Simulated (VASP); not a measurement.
# MgTe (P6_3/mmc) in VASP: notebook, part 3 of 3

VASP 6.6.1. Earlier steps stand in the parts before.

## (4) Density of states, SCAN+D4 (volume scaled by 0.92)

Input file INCAR:

```
SYSTEM = MgTe
PREC     = Accurate       ! precision mode
ENCUT    = 600            ! plane-wave cutoff, eV
EDIFF    = 1E-6           ! SCF threshold, eV
ISMEAR   = -5             ! smearing method
SIGMA    = 0.05           ! smearing width, eV
LREAL    = .False.        ! projectors in reciprocal space
LASPH    = .True.         ! aspherical terms in the spheres
NELM     = 60             ! most SCF steps
ALGO     = Normal         ! electronic algorithm
ISIF     = 2              ! what is computed and relaxed
LWAVE    = .False.        ! write WAVECAR
LCHARG   = .False.        ! write CHGCAR
METAGGA  = SCAN           ! meta-GGA
LMIXTAU  = .True.       
IVDW     = 13             ! dispersion correction
LORBIT   = 11             ! projections on sites
NELECT   = 31.98        
NEDOS    = 1001           ! points of the DOS
```

Input file KPOINTS:

```
regular mesh
0
Gamma
  7 7 4
  0 0 0
```

Input file POSCAR:

```
MgTe
1.0
    4.0987754690      0.0000000000      0.0000000000
   -2.0493877345      3.5496436805      0.0000000000
    0.0000000000      0.0000000000      6.6740132415
Te Mg
2 2
Cartesian
    2.0493877347      1.1832145600      5.0055099311
   -0.0000000002      2.3664291205      1.6685033104
    0.0000000000      0.0000000000      0.0000000000
    0.0000000000      0.0000000000      3.3370066208
```

Potentials or basis: VASP PAW PBE potentials, release 64 (Te_GW, Mg_sv_GW).

The run is started by

```sh
$ cat potpaw_PBE.64/Te_GW/POTCAR potpaw_PBE.64/Mg_sv_GW/POTCAR > POTCAR
$ mpirun -np 1 vasp_std > vasp.out
```

OUTCAR:

```text
SYSTEM = MgTe
   PREC = Accurate
   ENCUT = 600
   EDIFF = 1E-6
   ISMEAR = -5
   LREAL = .False.
   LASPH = .True.
   NELM = 60
   ISIF = 2
   METAGGA = SCAN
   IVDW = 13
   LORBIT = 11
   NELECT = 31.98

 ion  position               nearest neighbor table
   1  0.667  0.333  0.750-   4 2.90   3 2.90   4 2.90   4 2.90   3 2.90   3 2.90
   2  0.333  0.667  0.250-   3 2.90   4 2.90   3 2.90   4 2.90   3 2.90   4 2.90
   3  0.000  0.000  0.000-   1 2.90   2 2.90   1 2.90   2 2.90   1 2.90   2 2.90
   4  0.000  0.000  0.500-   1 2.90   2 2.90   1 2.90   1 2.90   2 2.90   2 2.90

  LATTYP: Found a hexagonal cell.
 ALAT       =     4.0987754690
 C/A-ratio  =     1.6282944240

  Lattice vectors:

[... 758 lines left out ...]
  external pressure =       34.32 kB  Pullay stress =        0.00 kB

 VOLUME and BASIS-vectors are now :
 -----------------------------------------------------------------------------
  energy-cutoff  :      600.00
  volume of cell :       97.10
      direct lattice vectors                 reciprocal lattice vectors
     4.098775469  0.000000000  0.000000000     0.243975306  0.140859209  0.000000000
    -2.049387734  3.549643681  0.000000000     0.000000000  0.281718417  0.000000000
     0.000000000  0.000000000  6.674013241     0.000000000  0.000000000  0.149834884

 POSITION                                       TOTAL-FORCE (eV/Angst)
 -----------------------------------------------------------------------------------
      2.04939      1.18321      5.00551         0.000000     -0.000000     -0.000000
     -0.00000      2.36643      1.66850        -0.000000      0.000000     -0.000000
      0.00000      0.00000      0.00000         0.000000     -0.000000      0.000000
      0.00000      0.00000      3.33701         0.000000     -0.000000      0.000000
 -----------------------------------------------------------------------------------
    total drift:                               -0.000000      0.000000     -0.000000

  FREE ENERGIE OF THE ION-ELECTRON SYSTEM (eV)
  ---------------------------------------------------
  free  energy   TOTEN  =      -116.9766147442 eV

  energy  without entropy=     -116.9766147442  energy(sigma->0) =     -116.97661474

 total charge

# of ion       s       p       d       tot
------------------------------------------
    1        1.540   2.809   0.037   4.387
    2        1.540   2.809   0.037   4.387
    3        2.131   6.009   0.019   8.159
    4        2.131   6.009   0.019   8.159
--------------------------------------------------
tot          7.343  17.636   0.112  25.091
```

stdout:

```text
POSCAR found type information on POSCAR TeMg
 POSCAR found :  2 types and       4 ions
 scaLAPACK will be used
 -----------------------------------------------------------------------------
[... 26 lines left out ...]
|     Tetrahedron method does not include variations of the Fermi             |
|     occupations, so forces and stress will be inaccurate. We suggest        |
|     using a different smearing scheme ISMEAR = 1 or 2 for metals in         |
|     relaxations.                                                            |
|                                                                             |
 -----------------------------------------------------------------------------
```

Run time: 11 min. Hardware: 1 thread of AMD EPYC 7R13 (Zen 3), shared host; peak memory 0.27 GiB.

These settings aren't checked as converged (typed here: NELECT = 31.98): the numbers below hold their error.

What came out:

```yaml
Free_energy: -116.9766 eV
Band_gap_on_the_k_mesh: none (metal or under the smearing width)
Valence_electrons_inside_the_program's_atomic_spheres: Te 4.39; Mg 8.16
Dispersion_energy_per_atom: -0.103 eV
```

Caveat: the cell is charged against a uniform background, so pressure and absolute levels hang on convention; the PAW data sets were made with another functional, which shifts forces and pressure a little; pairwise dispersion overbinds metals, which lowers pressure and volume; tetrahedron occupations give inexact forces and stress in metals.

## (5) Density of states, PBE

Input file MgTe.cif:

```cif
data_MgTe
_cell_length_a 4.21429422
_cell_length_b 4.21429422
_cell_length_c 6.86211178
_cell_angle_alpha 90.00000000
_cell_angle_beta 90.00000000
_cell_angle_gamma 120.00000000
_space_group_name_H-M_alt 'P6_3/mmc'
_space_group_name_Hall '-P 6c 2c'
_space_group_IT_number 194
loop_
_space_group_symop_operation_xyz
'x,y,z'
'-x,-y,-z'
'x-y,x,z+1/2'
'-x+y,-x,-z+1/2'
'-y,x-y,z'
'y,-x+y,-z'
'-x,-y,z+1/2'
'x,y,-z+1/2'
'-x+y,-x,z'
'x-y,x,-z'
'y,-x+y,z+1/2'
'-y,x-y,-z+1/2'
'-y,-x,-z+1/2'
'y,x,z+1/2'
'-x,-x+y,-z'
'x,x-y,z'
'-x+y,y,-z+1/2'
'x-y,-y,z+1/2'
'y,x,-z'
'-y,-x,z'
'x,x-y,-z+1/2'
'-x,-x+y,z+1/2'
'x-y,-y,-z'
'-x+y,y,z'
loop_
_atom_site_label
_atom_site_type_symbol
_atom_site_symmetry_multiplicity
_atom_site_Wyckoff_symbol
_atom_site_fract_x
_atom_site_fract_y
_atom_site_fract_z
_atom_site_occupancy
Te1 Te 2 c 0.6666666667 0.3333333333 0.7500000000 1
Mg1 Mg 2 a 0.0000000000 0.0000000000 0.0000000000 1
```

Input file POSCAR:

```
Te Mg
 1.0000000000000000
     4.2142942200000002    0.0000000000000000    0.0000000000000000
    -2.1071471099999992    3.6496858535419263    0.0000000000000000
     0.0000000000000000    0.0000000000000000    6.8621117800000002
 Te  Mg 
   2   2
Cartesian
  2.1071471102107155  1.2165619510589858  5.1465838350000013
 -0.0000000002107145  2.4331239024829405  1.7155279449999994
  0.0000000000000000  0.0000000000000000  0.0000000000000000
  0.0000000000000000  0.0000000000000000  3.4310558900000001
```

Input file INCAR.step1:

```
SYSTEM = MgTe
  PREC = Accurate
  ENCUT = 520
  EDIFF = 1E-6
  ISMEAR = -1
  SIGMA = 0.02
  LREAL = .FALSE.
  LASPH = .TRUE.
  NELM = 60
  ALGO = Fast
  ISIF = 2
  LWAVE = .FALSE.
  LCHARG = .TRUE.
  GGA = PE
  NBANDS = 16
```

Input file KPOINTS.step1:

```
Automatic mesh
0
G
  7 7 4
  0 0 0
```

Input file INCAR.step2:

```
SYSTEM = MgTe
  PREC = Accurate
  ENCUT = 520
  EDIFF = 1E-6
  ISMEAR = -5
  SIGMA = 0.02
  LREAL = .FALSE.
  LASPH = .TRUE.
  NELM = 60
  ALGO = Fast
  ISIF = 2
  LWAVE = .FALSE.
  LCHARG = .FALSE.
  GGA = PE
  LORBIT = 10
  NBANDS = 16
  NEDOS = 1001
  ICHARG = 11
```

Input file KPOINTS.step2:

```
Automatic mesh
0
G
  11 11 6
  0 0 0
```

Potentials or basis: VASP PAW PBE potentials, release 64 (Te, Mg).

The run is started by

```sh
$ ase convert -i cif -o vasp MgTe.cif POSCAR
$ cat potpaw_PBE.64/Te/POTCAR potpaw_PBE.64/Mg/POTCAR > POTCAR
$ cp INCAR.step1 INCAR
$ cp KPOINTS.step1 KPOINTS
$ mpirun -np 1 vasp_std > vasp.out
$ cp INCAR.step2 INCAR
$ cp KPOINTS.step2 KPOINTS
$ mpirun -np 1 vasp_std > vasp.out
```

It took 79 s on 1 thread of AMD EPYC 7R13 (Zen 3), shared host; peak memory 0.24 GiB.

Results (log left out):

```yaml
Valence_electrons_inside_the_program's_atomic_spheres: Te 3.48; Mg 0.29
```

Levels at points of the mesh, in eV from the valence-band top:
```
           k point  band 5  band 6  band 7  band 8  band 9  band 10  band 11  band 12
(0.00, 0.00, 0.00)   -0.57   -0.15   -0.15    0.00    1.85     2.97     5.13     5.32
(0.00, 0.00, 0.50)   -0.35   -0.35   -0.35   -0.35    2.96     2.96     4.99     4.99
```

States per cell in windows of 0.5 eV (zero at the valence-band top; states under -8 eV left out):
```csv
from (eV),total,Te1_p,Te2_p,Te1_d,Te2_d,Mg3_p,Mg4_p
-8.0,0.00,0.00,0.00,0.00,0.00,0.00,0.00
-7.5,0.00,0.00,0.00,0.00,0.00,0.00,0.00
-7.0,0.00,0.00,0.00,0.00,0.00,0.00,0.00
-6.5,0.00,0.00,0.00,0.00,0.00,0.00,0.00
-6.0,0.00,0.00,0.00,0.00,0.00,0.00,0.00
-5.5,0.00,0.00,0.00,0.00,0.00,0.00,0.00
-5.0,0.36,0.04,0.04,0.00,0.00,0.00,0.00
-4.5,1.41,0.18,0.18,0.00,0.00,0.01,0.01
-4.0,1.26,0.17,0.17,0.00,0.00,0.01,0.01
-3.5,0.80,0.11,0.11,0.00,0.00,0.01,0.01
-3.0,1.20,0.19,0.19,0.00,0.00,0.02,0.02
-2.5,1.14,0.19,0.19,0.00,0.00,0.02,0.02
-2.0,1.56,0.29,0.29,0.00,0.00,0.02,0.02
-1.5,1.70,0.35,0.35,0.00,0.00,0.02,0.02
-1.0,1.98,0.45,0.45,0.00,0.00,0.01,0.01
-0.5,0.59,0.14,0.14,0.00,0.00,0.00,0.00
0.0,0.00,0.00,0.00,0.00,0.00,0.00,0.00
0.5,0.00,0.00,0.00,0.00,0.00,0.00,0.00
1.0,0.08,0.00,0.00,0.00,0.00,0.00,0.00
1.5,0.36,0.01,0.01,0.01,0.01,0.00,0.00
2.0,0.66,0.03,0.03,0.02,0.02,0.01,0.01
2.5,0.92,0.04,0.04,0.02,0.02,0.01,0.01
3.0,1.20,0.06,0.06,0.03,0.03,0.02,0.02
3.5,1.06,0.04,0.04,0.03,0.03,0.03,0.03
4.0,1.30,0.04,0.04,0.05,0.05,0.04,0.04
4.5,2.05,0.07,0.07,0.08,0.08,0.07,0.07
5.0,1.35,0.05,0.05,0.06,0.06,0.05,0.05
5.5,1.58,0.07,0.07,0.07,0.07,0.06,0.06
6.0,1.33,0.07,0.07,0.06,0.06,0.05,0.05
6.5,1.48,0.08,0.08,0.06,0.06,0.05,0.05
7.0,1.16,0.07,0.07,0.05,0.05,0.04,0.04
7.5,0.85,0.05,0.05,0.04,0.04,0.03,0.03
```

## (6) The reference run

An earlier run on the cell as given: functional PBE; potentials or basis VASP PAW PBE potentials, release 64 (Te, Mg); cutoff 520 eV; k mesh 7 × 7 × 4; occupations fermi-dirac, width 0.05 eV; no spin polarisation.

- Pressure: 0.5 GPa
- Band gap on the k mesh: 1.04 eV, indirect (least direct gap 1.85 eV)
